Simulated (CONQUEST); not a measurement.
The system is AlSn.

```
Sn Al
1.0
     3.30685    0.00000    0.00000
     0.00000    4.19811    0.00000
     0.00000    0.00000    7.27133
Sn Al
2 2
Direct
  0.50000 0.00000 0.33333
  0.50000 0.50000 0.83333
  0.00000 0.00000 0.00000
  0.00000 0.50000 0.50000
```

The cell comes from a database or a generator and needn't be the stable form of this composition.

* Program: CONQUEST 1.3
* Task: single point
* Functional: PBE
* Potentials or basis: PseudoDojo NC PBE, DZP, grid cutoff 120 Ha
* k mesh: 8 × 6 × 4
* Occupations: fermi-dirac, width 0.05 eV
* Spin: no spin polarisation

On this cell: pressure 0.9 GPa; largest force 0.051 eV/Å; band gap on the k mesh none (metal or under the smearing width).

The same run follows on a disturbed copy (atoms moved at random, drawn with an rms of 0.05 Å):

```
Sn Al
1.0
     3.30685    0.00000    0.00000
     0.00000    4.19811    0.00000
     0.00000    0.00000    7.27133
Sn Al
2 2
Direct
  0.49587 0.49486 0.83427
  0.49587 0.99486 0.33427
  0.99455 0.00145 0.99718
  0.99455 0.50145 0.49718
```

What changes?

The energy (extrapolated to zero smearing) moves by +0.3 meV/atom; pressure 0.9 GPa; largest force 0.101 eV/Å; band gap on the k mesh none (metal or under the smearing width).

Forces on the atoms (eV/Å):
```
Sn  -0.009  0.085 -0.040
Sn  -0.009  0.085 -0.040
Al   0.012 -0.091  0.042
Al   0.012 -0.091  0.042
```

Stress tensor (GPa, compression positive):
```
 1.58 -0.01  0.00
-0.01  0.74 -0.39
 0.00 -0.39  0.25
```

The forces don't sum to zero, so they hold noise of the program's grid.

Caveats: the box holds several primitive cells, so bands are folded and the points are those of the box's own zone; the basis of atomic orbitals isn't converged, which shifts pressures, moduli and gaps.

Cost: of two timed runs behind this (PBE single point), the shorter needed 68 s of wall time and the longer 73 s, on one thread of AMD EPYC 7B13 (Zen 3). Launch command: `OMP_NUM_THREADS=1 Conquest`. The hosts were shared with other jobs, which can slow a run.
